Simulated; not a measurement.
**LaAlGe (I4_1md): zero-pressure volume and bulk modulus with r²SCAN + D4**

One table from this session's results is given with a row withheld; the runs are named, their logs left out.

Program: an electronic-structure code. Level of theory: DFT r²SCAN + D4, scalar-relativistic, plane waves, PAW. These are calculated values, not measurements.

### The system as given

The structure is tetragonal, space group I4_1md (No. 109). Conventional cell: a = 4.338 Å, b = 4.338 Å, c = 14.811 Å, α = 90.00°, β = 90.00°, γ = 90.00°. Around La (site symmetry 2mm) lie 6 Al at 3.28 to 3.31 Å and 6 Ge at 3.29 to 3.30 Å. Around Al (site symmetry 2mm) lie 3 Ge at 2.47 to 2.50 Å. Ge (site symmetry 2mm) has 3 Al at 2.47 to 2.50 Å in its first shell of neighbours.

Coordinates:

```
CELL_PARAMETERS angstrom
-2.16921 2.16921 7.40570
2.16921 -2.16921 7.40570
2.16921 2.16921 -7.40570
ATOMIC_POSITIONS crystal
La 0.74920 0.74920 0.00000
La 0.49920 0.99920 0.50000
Al 0.33289 0.33289 0.00000
Al 0.08289 0.58289 0.50000
Ge 0.16621 0.16621 0.00000
Ge 0.91621 0.41621 0.50000
```

At PBE, an earlier run found 1.38 GPa for this cell of 23.232 Å³/atom (8×8×8 mesh), a metal on this mesh.

Set-up of the first run:

File input.yaml:

```yaml
crystal:
  lattice:
    - [-2.1692139141, 2.1692139141, 7.4057021405]
    - [2.1692139141, -2.1692139141, 7.4057021405]
    - [2.1692139141, 2.1692139141, -7.4057021405]
  atoms:
    - { symbol: La, position: [0.749202004, 0.749202004, 0.0] }
    - { symbol: La, position: [0.499202004, -0.000797996, 0.5] }
    - { symbol: Al, position: [0.3328873258, 0.3328873258, 0.0] }
    - { symbol: Al, position: [0.0828873258, 0.5828873258, 0.5] }
    - { symbol: Ge, position: [0.1662106702, 0.1662106702, 0.0] }
    - { symbol: Ge, position: [0.9162106702, 0.4162106702, 0.5] }
basis:
  ecutwfc: 500
  ecutrho_ratio: 4
kpoints:
  mp_grid: { grid: [8, 8, 8] }
hamiltonian:
  xc: r2scan
  dispersion: d4
scf:
  occupations: { method: gaussian, width: 0.05 }
output:
  forces: true
  stress: true
  eigenvalues: true
relax:
  f_tol: 0.02
  max_steps: 40
  cell: { stress_tol: 0.2, fix: [volume] }
```

Started as:

```sh
$ dft run input.yaml --threads 8 --pin off --max-ram 12288MiB --backend cpu --events-out ev --progress --plain --runs-dir out
```

Among the steps run: At the given cell; Stepping to 23.325 Å³/atom; Volume × 0.98 of the new zero; Volume × 1.02 of the new zero; Volume × 0.96 of the new zero; Volume × 1.04 of the new zero.

One table of the session follows, with a row left open; its other results are not shown here.

It belongs to the step «Energy and pressure against volume». 

| volume (Å³/atom) | energy (meV/atom) | pressure (GPa) |
| --- | --- | --- |
| 22.392 | 9.93 | 3.50 |
| 22.858 | 2.45 | 1.68 |
| 23.325 | 0.00 | 0.05 |
| 23.791 | ? | ? |
| 24.258 | 8.10 | -2.68 |

**Question.** Estimate the row for volume (Å³/atom) = 23.791.

Worked estimate for «energy (meV/atom)». A straight line through the neighbours (23.325, 0.00) and (24.258, 8.10) gives 0.00 + (8.10 − 0.00) × (23.791 − 23.325) / (24.258 − 23.325) = 4.05; a parabola fitted to 3 rows on both sides gives 1.88.

As computed: energy (meV/atom): 2.05; pressure (GPa): -1.40. In «energy (meV/atom)» the line misses by +2.00 and the parabola by -0.17.

Time and hardware: 7 of the runs behind this (inputs of 6 atoms) took 24 to 41 s of wall time each (median 39 s), on 8 threads of Arm Neoverse V1. Of these: PBE fixed-volume relaxation, 24 s. The hosts were shared, and the program was a development build.
